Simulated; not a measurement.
## LiH6NO6, one structure, two calculations

Cell: a structure deposited in the COD, its atoms then relaxed with PBE in this cell.

```cif
data_LiH6NO6
_symmetry_space_group_name_H-M 'Cmcm'
_symmetry_Int_Tables_number 63
_cell_length_a 6.8018
_cell_length_b 12.7132
_cell_length_c 5.9990
_cell_angle_alpha 90.000
_cell_angle_beta 90.000
_cell_angle_gamma 90.000
loop_
_atom_site_label
_atom_site_type_symbol
_atom_site_symmetry_multiplicity
_atom_site_Wyckoff_symbol
_atom_site_fract_x
_atom_site_fract_y
_atom_site_fract_z
Li Li 4 a 0.0000 0.0000 0.5000
H3 H 8 g 0.7113 0.9185 0.7500
H7 H 8 g 0.6932 0.0407 0.7500
H11 H 8 f 0.5000 0.1858 0.6200
N N 4 c 0.5000 0.7236 0.7500
O17 O 8 g 0.7906 0.9828 0.7500
O21 O 8 f 0.5000 0.6760 0.5667
O25 O 4 c 0.5000 0.1388 0.7500
O27 O 4 c 0.5000 0.8242 0.7500
```

One atom of each set is listed; the run and its k-mesh use a cell of 28 atoms with edges of 7.21, 7.21, 6.00 Å.

First run. The numbers come from a DFT calculation (PBE, plane waves and PAW, scalar-relativistic, 420 eV cutoff, Γ-centred 4×4×4 k-points, Fermi–Dirac smearing 0.02 eV).

| site | V_zz (10²¹ V/m²) | η |
| --- | --- | --- |
| Li | 0.18 | 0.24 |
| H3 | 3.75 | 0.12 |
| H7 | 3.25 | 0.13 |
| H11 | 3.67 | 0.09 |
| N | -1.12 | 0.17 |
| O17 | -14.00 | 0.78 |
| O21 | 20.7 | 0.85 |
| O25 | -13.31 | 0.79 |
| O27 | 21.9 | 0.75 |

Second run. The same atoms and settings, except that the gradients are read without the response of the frozen cores to their surroundings (frozen_core: stored), which the first run includes.

(1) What does the second run give?

Results:

(1) 

```
site    V_zz     η  change of V_zz
  Li    0.18  0.24            0.00
  H3    3.75  0.12            0.00
  H7    3.25  0.13            0.00
 H11    3.68  0.09           +0.01
   N   -1.25  0.13           -0.13
 O17  -14.37  0.78           -0.37
 O21    21.3  0.84           +0.57
 O25  -13.67  0.79           -0.36
 O27    22.5  0.74           +0.59
```

The largest change of V_zz is on O27, from 21.9 to 22.5. In per cent, |V_zz| changes by 0 on H, +12 on N, +3 on O (all sites that start above 0.5).

The lattice is static: at room temperature water may turn and average the couplings of its hydrogen. The entry's hydrogen positions were far off; the other atoms hardly move on relaxation.
For the first run: With these PAW files V_zz is typically within 2 to 3 % of all-electron values, but misses above 10 % occur on Li.

Timing: of two timed runs behind this (inputs of 28 atoms), the shorter took 44 s of wall time and the longer 3.9 min, on one thread of Arm Neoverse V1. Launch command: `dft run input.yaml --threads 1 --pin off --max-ram 3072MiB --backend cpu --events-out ev --progress --plain --runs-dir out`. The hosts were shared with other jobs. The program was a development build.
